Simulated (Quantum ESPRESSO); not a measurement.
A calculation with Quantum ESPRESSO 7.5 of ZrTiN2 (native input, structure typed inline):

Contents of pw.in:

```
&CONTROL
  calculation = 'scf'
  prefix = 'pwscf'
  outdir = './tmp'
  pseudo_dir = './pseudo'
  tprnfor = .true.
  tstress = .true.
  disk_io = 'nowf'
/
&SYSTEM
  ibrav = 0
  nat = 4
  ntyp = 3
  ecutwfc = 60
  ecutrho = 480
  nbnd = 25
  occupations = 'smearing'
  smearing = 'fd'
  degauss = 0.00367493
/
&ELECTRONS
  conv_thr = 8d-10
  electron_maxstep = 120
  mixing_beta = 0.5
/
ATOMIC_SPECIES
Zr    91.2240 Zr_pbe_v1.uspp.F.UPF
Ti    47.8670 ti_pbe_v1.4.uspp.F.UPF
N     14.0070 N.pbe-n-radius_5.UPF
CELL_PARAMETERS angstrom
   3.1587430000    0.0000000000    0.0000000000
   0.0000000000    3.1587430000    0.0000000000
   0.0000000000    0.0000000000    4.4596630000
ATOMIC_POSITIONS crystal
Zr     0.0000000000    0.0000000000    0.0000000000
Ti     0.5000000000    0.5000000000    0.5000000000
N      0.5000000000    0.5000000000    0.0000000000
N      0.0000000000    0.0000000000    0.5000000000
K_POINTS automatic
8 8 6 0 0 0
```

Potentials or basis: SSSP 1.3 efficiency PBE.

Launch:

```bash
$ OMP_NUM_THREADS=1 pw.x -in pw.in > pw.out
```

The cell comes from a database or a generator and needn't be the stable form of this composition.

Task: Write the same calculation in another form: ASE script, structure typed inline.

Result: As run:

run.py

```python
import numpy as np
from ase.calculators.espresso import Espresso, EspressoProfile
from ase import Atoms

atoms = Atoms(['Zr', 'Ti', 'N', 'N'],
              cell=[[3.158743, 0.0, 0.0], [0.0, 3.158743, 0.0], [0.0, 0.0, 4.459663]],
              scaled_positions=[[0.0, 0.0, 0.0], [0.5, 0.5, 0.5], [0.5, 0.5, 0.0], [0.0, 0.0, 0.5]],
              pbc=True)

input_data = {
    'control': {'calculation': 'scf', 'prefix': 'pwscf', 'outdir': './tmp', 'tprnfor': True, 'tstress': True, 'disk_io': 'nowf'},
    'system': {'ecutwfc': 60.0, 'ecutrho': 480.0, 'nbnd': 25, 'occupations': 'smearing', 'smearing': 'fd', 'degauss': 0.00367493},
    'electrons': {'conv_thr': 8e-10, 'electron_maxstep': 120, 'mixing_beta': 0.5},
}
pseudopotentials = {'Zr': 'Zr_pbe_v1.uspp.F.UPF', 'Ti': 'ti_pbe_v1.4.uspp.F.UPF', 'N': 'N.pbe-n-radius_5.UPF'}
profile = EspressoProfile(command='pw.x', pseudo_dir='pseudo')
dft = Espresso(profile=profile, input_data=input_data, pseudopotentials=pseudopotentials, kpts=(8, 8, 6), koffset=(0, 0, 0))
atoms.calc = dft

print(f'energy {atoms.get_potential_energy():.8f} eV')
print('forces (eV/A)')
print(np.round(atoms.get_forces(), 6))
print('stress (eV/A^3, Voigt)')
print(np.round(atoms.get_stress(), 8))
print(f'Fermi level {dft.get_fermi_level():.4f} eV')
```

Potentials or basis: SSSP 1.3 efficiency PBE.

Run with:

```bash
$ OMP_NUM_THREADS=1 python run.py
```

Both were run:

|  | native input, structure typed inline | ASE script, structure typed inline |
| --- | --- | --- |
| Pressure | -3.1 GPa | -3.1 GPa |
| Band gap on the k mesh | none (metal or under the smearing width) | none (metal or under the smearing width) |

Keys that steer only the numerical path or the files written may differ.

Cost: two timed runs behind this (PBE single point; inputs of 4 atoms) took 62 s of wall time each, on one thread of Arm Neoverse V2. The hosts were shared with other jobs, which can slow a run.
